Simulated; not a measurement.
Here is a calculation.

The input input.yaml:

```yaml
crystal:
  lattice:
    - [3.254, 0.0, 0.0]
    - [0.0, 3.254, 0.0]
    - [0.0, 0.0, 3.254]
  atoms:
    - { symbol: Au, position: [0.0, 0.0, 0.0] }
    - { symbol: Ti, position: [0.5, 0.5, 0.5] }
kpoints:
  mp_grid: { grid: [8, 8, 8] }
  band_path:
    path:
      - [0.0, 0.0, 0.0]
      - [0.0, 0.5, 0.0]
      - [0.5, 0.5, 0.0]
      - [0.0, 0.0, 0.0]
      - [0.5, 0.5, 0.5]
      - [0.0, 0.5, 0.0]
    npoints: 8
scf:
  occupations: { method: fermi_dirac, width: 0.05 }
hamiltonian:
  xc: pbesol
  pseudopotentials:
    kind: all_electron
    lapw: { basis_error: 0.001 }
    relativity: none
output:
  forces: true
  stress: true
  eigenvalues: true
```

Potentials or basis: all-electron LAPW, non-relativistic.

The run is started by

```console
$ dft run input.yaml --threads 1 --pin off --max-ram 3072MiB --backend cpu --events-out ev --progress --plain --runs-dir out
```

(1) Estimate the pressure.

(2) What does it give for the band gap along the path?

Answers

(1) 11.0 GPa.

(2) none (metal or under the smearing width).

Caveat: relativity is left out, which matters for the heavier elements; spin-orbit coupling is left out, which moves the levels of the heavy elements.

Cost: the PBEsol band structure behind this (2 atoms in its input) took 14 s of wall time on one thread of AMD EPYC 7R43 (Zen 3), with a peak memory of 0.36 GiB. The host was shared with other jobs. The program was a development build.
